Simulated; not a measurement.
**Spin–orbit splittings in BePd**

```yaml
crystal:
  lattice:
    - [2.81300, 0.00000, 0.00000]
    - [0.00000, 2.81300, 0.00000]
    - [0.00000, 0.00000, 2.81300]
  atoms:
    - { symbol: Be, position: [0.00000, 0.00000, 0.00000] }
    - { symbol: Pd, position: [0.50000, 0.50000, 0.50000] }
```

Atom numbers follow the list: Be1, Pd2.

The cell is COD entry 9008808, as deposited and not checked against the literature; nothing was relaxed.

Spin polarisation is left out, and whether a magnetic state lies lower isn't shown here.

All numbers are computed: DFT, PBE, all-electron LAPW, scalar-relativistic; DFT, PBE, all-electron LAPW, Dirac equation with spin-orbit coupling.

Sampling and basis: a Γ-centred 12×12×12 k mesh, Fermi–Dirac smearing of 0.08 eV, basis error target 1 meV/atom, no spin polarisation.

Levels between -8 and 5 eV, each run counted from its own valence-band top where it has a gap, else its Fermi level. Scalar levels are listed once for both spins; with the coupling every spinor state is counted. Levels near the edges of the range can cross them.

Problem. At Γ (0.000, 0.000, 0.000) the scalar-relativistic levels are -5.59 (×2), -2.34 (×3). What are they with spin–orbit coupling?

Solution. -5.61 (×4), -2.44 (×4), -2.13 (×2).

Problem. At R (0.500, 0.500, 0.500) the scalar-relativistic levels are -6.40 (×3), -1.22 (×2), 4.67. What are they with spin–orbit coupling?

Solution. -6.47 (×4), -6.29 (×2), -1.23 (×4), 4.67 (×2).

Problem. At M (0.500, 0.500, 0.000) the scalar-relativistic levels are -6.86, -4.87, -3.35 (×2), -1.86 (×2), -1.30. What are they with spin–orbit coupling?

Solution. -6.87 (×2), -4.90 (×2), -3.43 (×2), -3.27 (×2), -1.99 (×2), -1.75 (×2), -1.29 (×2).

Cost: of two timed runs behind this (inputs of 2 atoms), the shorter needed 18 s of wall time and the longer 2 min, on one thread of Arm Neoverse V1 (where recorded). Launch command: `dft run input.yaml --threads 1 --pin off --max-ram 2048MiB --backend cpu --events-out ev --progress --plain --runs-dir out`. Some hosts were shared, and the program was a development build.
